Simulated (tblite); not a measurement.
LiC: GFN2-xTB, run from Python

These are simulated results from tblite 0.8.0, not measurements. The cell began as a database structure and was relaxed with r2SCAN in plane waves (unnamed code). All runs are without spin polarisation.

The symmetry is Immm (No. 71, orthorhombic); conventional cell a = 3.611 Å, b = 4.822 Å, c = 5.358 Å, 11.66 Å³ an atom. Around Li lie 6 C at 2.20–2.37 Å; around C lie 1 C at 1.25 Å and 6 Li at 2.20–2.37 Å.

tblite solves periodic systems at the zone centre alone, so the script builds a cluster of 3×2×2 conventional cells (96 atoms), which folds in a coarse mesh of k points.

Input script:

```python
import json
from ase import Atoms
from ase.build import make_supercell
from ase.units import Bohr, GPa, Hartree
from tblite.interface import Calculator

atoms = Atoms(['Li', 'Li', 'C', 'C'],
              cell=[[-1.805401, 2.410978, 2.678874], [1.805401, -2.410978, 2.678874], [1.805401, 2.410978, -2.678874]],
              scaled_positions=[[0.738746, 0.238746, 0.5], [0.261254, 0.761254, 0.5], [0.870449, -0.0, 0.870449], [0.129551, -0.0, 0.129551]],
              pbc=True)
cluster = make_supercell(atoms, [[0, 3, 3], [2, 0, 2], [2, 2, 0]])
calc = Calculator('GFN2-xTB', cluster.numbers, cluster.positions / Bohr, lattice=cluster.cell[:] / Bohr, periodic=cluster.pbc)
calc.set('temperature', 0.02 / Hartree)
calc.set('max-iter', 150)
res = calc.singlepoint()
levels = res.get('orbital-energies') * Hartree
nv = round(res.get('orbital-occupations').sum() / 2)
cells = len(cluster) // len(atoms)
out = {'energy_per_cell': res.get('energy') * Hartree / cells, 'homo': levels[nv - 1], 'lumo': levels[nv],
       'stress': (-res.get('virial') * Hartree / cluster.get_volume() / GPa).tolist(), 'charges': res.get('charges')[:len(atoms)].tolist(), 'electrons': 2 * nv / cells}
json.dump(out, open('results.json', 'w'))
for key, value in out.items():
    print(key, value)
```

Command: `python run.py`. It took 14 s on 1 thread of Arm Neoverse V2, on a shared host, peak memory 0.12 GiB.

Output:

```
------------------------------------------------------------
  cycle        total energy    energy error   density error
------------------------------------------------------------
      1     -107.5086138373  -1.0997535E+02   4.6460809E-01
      2     -113.4934977318  -5.9848839E+00   2.0612658E-01
      3     -113.6629803865  -1.6948265E-01   1.0418371E-01
      4     -114.1486077780  -4.8562739E-01   6.4710723E-02
      5     -114.1635576044  -1.4949826E-02   5.9089871E-02
      6     -113.1303813330   1.0331763E+00   2.9491832E-01
      7     -113.0021609360   1.2822040E-01   3.0369699E-01
      8     -113.9226864586  -9.2052552E-01   1.1170746E-01
      9     -113.9391697659  -1.6483307E-02   1.0165887E-01
     10     -113.9463034827  -7.1337168E-03   8.9552116E-02
     11     -113.9951255887  -4.8822106E-02   3.0678626E-02
     12     -113.9706474190   2.4478170E-02   3.7949026E-02
     13     -114.0083555403  -3.7708121E-02   2.3830971E-02
     14     -114.0246441720  -1.6288632E-02   2.0199581E-02
     15     -114.0506261994  -2.5982027E-02   3.3406621E-02
     16     -114.1372039445  -8.6577745E-02   7.7078146E-02
     17     -114.2022315729  -6.5027628E-02   1.0847395E-01
     18     -114.2170002755  -1.4768703E-02   1.1474374E-01
     19     -114.2139276231   3.0726524E-03   1.1407998E-01
     20     -114.2215875811  -7.6599579E-03   1.1450495E-01
     21     -114.2559393148  -3.4351734E-02   1.1690174E-01
     22     -114.2929831983  -3.7043883E-02   1.3338736E-01
     23     -114.3037024847  -1.0719286E-02   1.4304236E-01
     24     -114.2990962202   4.6062645E-03   1.4080211E-01
     25     -114.2431794396   5.5916781E-02   1.2255093E-01
     26     -114.1585911667   8.4588273E-02   1.1213759E-01
     27     -114.0545567052   1.0403446E-01   1.1224733E-01
     28     -113.9493744133   1.0518229E-01   1.3776992E-01
     29     -113.9194687227   2.9905691E-02   1.4496593E-01
     30     -113.9217099158  -2.2411931E-03   1.4404822E-01
     31     -113.9533470155  -3.1637100E-02   1.2730173E-01
     32     -113.9868722776  -3.3525262E-02   1.0621865E-01
     33     -114.0276780693  -4.0805792E-02   9.7311267E-02
     34     -114.0536828018  -2.6004732E-02   1.0932109E-01
     35     -114.0711561126  -1.7473311E-02   1.2599837E-01
     36     -114.0756335344  -4.4774219E-03   1.3415056E-01
     37     -114.0748273291   8.0620530E-04   1.3280443E-01
     38     -114.0693191831   5.5081460E-03   1.2388827E-01
     39     -114.0622238100   7.0953732E-03   1.1192444E-01
     40     -114.0591312591   3.0925508E-03   1.0278213E-01
     41     -114.0620662784  -2.9350192E-03   1.0180654E-01
     42     -114.0517707544   1.0295524E-02   9.5080864E-02
     43     -114.0416805734   1.0090181E-02   8.3482269E-02
     44     -114.0423900682  -7.0949478E-04   7.7021138E-02
     45     -114.0406312554   1.7588128E-03   7.6551454E-02
     46     -114.0208205382   1.9810717E-02   6.0105972E-02
     47     -114.0115778526   9.2426856E-03   4.8532006E-02
     48     -114.0072877132   4.2901394E-03   4.4976563E-02
     49     -114.0071229408   1.6477240E-04   4.4886434E-02
     50     -114.0052321923   1.8907484E-03   4.4400444E-02
[... 5 lines left out ...]
     56     -113.7497407716   2.8784848E-02   1.5155698E-01
     57     -113.7358742518   1.3866520E-02   1.5648264E-01
     58     -113.7464704269  -1.0596175E-02   1.5153496E-01
     59     -113.7786456483  -3.2175221E-02   1.4067453E-01
     60     -113.7988767119  -2.0231064E-02   1.2925034E-01
     61     -113.8414116389  -4.2534927E-02   1.1335898E-01
     62     -113.8812022891  -3.9790650E-02   9.3967087E-02
     63     -113.9139386538  -3.2736365E-02   7.7136280E-02
     64     -113.9466751313  -3.2736478E-02   5.9777917E-02
     65     -113.9639731853  -1.7298054E-02   4.9570280E-02
     66     -113.9653785774  -1.4053922E-03   4.8848033E-02
     67     -113.9700101586  -4.6315811E-03   4.5228029E-02
     68     -113.9941671364  -2.4156978E-02   3.0664733E-02
     69     -114.0232877708  -2.9120634E-02   2.3651277E-02
     70     -114.0437672383  -2.0479467E-02   2.9692284E-02
     71     -114.0517935023  -8.0262640E-03   3.3258572E-02
     72     -114.0541635655  -2.3700632E-03   3.4535395E-02
     73     -114.0529783305   1.1852350E-03   3.3719363E-02
     74     -114.0545607915  -1.5824611E-03   3.3493510E-02
     75     -114.0753836612  -2.0822870E-02   4.2865513E-02
     76     -114.1177216520  -4.2337991E-02   6.3876026E-02
     77     -114.1469750371  -2.9253385E-02   7.9804495E-02
     78     -114.1755205901  -2.8545553E-02   9.2059661E-02
     79     -114.1973454845  -2.1824894E-02   9.9443147E-02
     80     -114.2037100559  -6.3645713E-03   1.0128509E-01
     81     -114.1908260930   1.2883963E-02   9.8371941E-02
     82     -114.1579509099   3.2875183E-02   9.2042709E-02
     83     -114.1366125331   2.1338377E-02   8.8613696E-02
     84     -114.1379465368  -1.3340036E-03   8.8803085E-02
     85     -114.0826299091   5.5316628E-02   7.6914188E-02
     86     -114.0456424158   3.6987493E-02   6.6623247E-02
     87     -114.0339788691   1.1663547E-02   5.2809690E-02
     88     -114.0198225851   1.4156284E-02   4.3292633E-02
     89     -114.0134867147   6.3358704E-03   3.4730371E-02
     90     -114.0052106880   8.2760267E-03   3.2728410E-02
     91     -114.0078327302  -2.6220421E-03   3.3135260E-02
     92     -114.0083939569  -5.6122671E-04   3.2105380E-02
     93     -114.0027810117   5.6129452E-03   3.1708492E-02
     94     -114.0026686517   1.1236002E-04   3.1720179E-02
     95     -114.0104364158  -7.7677641E-03   3.0923128E-02
     96     -114.0117406576  -1.3042418E-03   3.0627934E-02
     97     -114.0093652697   2.3753879E-03   3.0541607E-02
     98     -114.0133198076  -3.9545379E-03   3.0728564E-02
     99     -114.0188614925  -5.5416848E-03   3.1760346E-02
    100     -114.0195428120  -6.8131957E-04   3.2111879E-02
    101     -114.0198984198  -3.5560777E-04   3.2195191E-02
    102     -114.0174743473   2.4240725E-03   3.1515076E-02
    103     -114.0133926086   4.0817387E-03   3.0523513E-02
    104     -114.0087467460   4.6458625E-03   2.9959601E-02
    105     -114.0065055069   2.2412391E-03   2.9959621E-02
    106     -114.0110663518  -4.5608449E-03   2.9774847E-02
    107     -114.0124485528  -1.3822010E-03   2.9501379E-02
    108     -114.0081991972   4.2493556E-03   2.9404833E-02
    109     -114.0313145428  -2.3115346E-02   3.4423722E-02
    110     -114.0459328962  -1.4618353E-02   4.2285315E-02
    111     -114.0441565851   1.7763111E-03   4.3441217E-02
    112     -114.0337101928   1.0446392E-02   3.9087386E-02
    113     -114.0172850879   1.6425105E-02   3.2418221E-02
    114     -114.0135193921   3.7656958E-03   2.9794191E-02
    115     -114.0002775077   1.3241884E-02   2.9801859E-02
    116     -113.9982916297   1.9858780E-03   3.0232342E-02
    117     -114.0056747117  -7.3830819E-03   2.8858702E-02
    118     -114.0144851053  -8.8103937E-03   2.8362827E-02
    119     -114.0244140493  -9.9289440E-03   3.0278640E-02
    120     -114.0250655050  -6.5145565E-04   3.1015720E-02
    121     -114.0229608594   2.1046456E-03   3.0516961E-02
    122     -114.0189027351   4.0581242E-03   2.9366601E-02
    123     -114.0141763350   4.7264001E-03   2.8282147E-02
    124     -114.0105238436   3.6524914E-03   2.7814113E-02
    125     -114.0111029875  -5.7914394E-04   2.7846657E-02
    126     -114.0178345082  -6.7315207E-03   2.8603228E-02
    127     -114.0198213865  -1.9868783E-03   2.9074221E-02
    128     -114.0178274419   1.9939446E-03   2.8674002E-02
    129     -114.0160509361   1.7765058E-03   2.8252741E-02
    130     -114.0156766620   3.7427414E-04   2.8145632E-02
    131     -114.0153977445   2.7891744E-04   2.8147874E-02
    132     -114.0102141153   5.1836292E-03   2.7690811E-02
    133     -113.9950248586   1.5189257E-02   2.9505952E-02
    134     -113.9789393903   1.6085468E-02   3.5797643E-02
    135     -113.9402409064   3.8698484E-02   5.4464074E-02
    136     -113.6884776665   2.5176324E-01   1.4445419E-01
    137     -103.6247841689   1.0063693E+01   1.1923198E+00
    138      107.1025808196   2.1072736E+02   3.7276486E+01
    139      193.2353104694   8.6132730E+01   4.4328879E+01
    140      322.4393512720   1.2920404E+02   1.2209276E+02
    141      312.4290453705  -1.0010306E+01   4.6328301E+02
    142      321.6403146849   9.2112693E+00   5.0173500E+02
    143      253.3390036896  -6.8301311E+01   1.4501816E+03
    144      329.4973997595   7.6158396E+01   7.1022894E+03
    145      329.5186311133   2.1231354E-02   8.4884822E+03
    146      293.0918725847  -3.6426759E+01   1.5029759E+04
    147      326.8077403352   3.3715868E+01   5.3242166E+04
    148      324.4117198206  -2.3960205E+00   1.4687600E+04
    149      369.1958335828   4.4784114E+01   1.5890232E+05
    150      323.5166902906  -4.5679143E+01   2.3170922E+05
------------------------------------------------------------

 total:                                  13.624 sec
tblite.exceptions.TBLiteRuntimeError: SCF not converged in 150 cycles
```

The self-consistent cycle didn't converge within its limit, so this run gives no property of the crystal.

xTB was fitted mostly to molecules, and a small cluster samples few k points, so gaps, pressures and kinks along a curve can be far from a solid's.
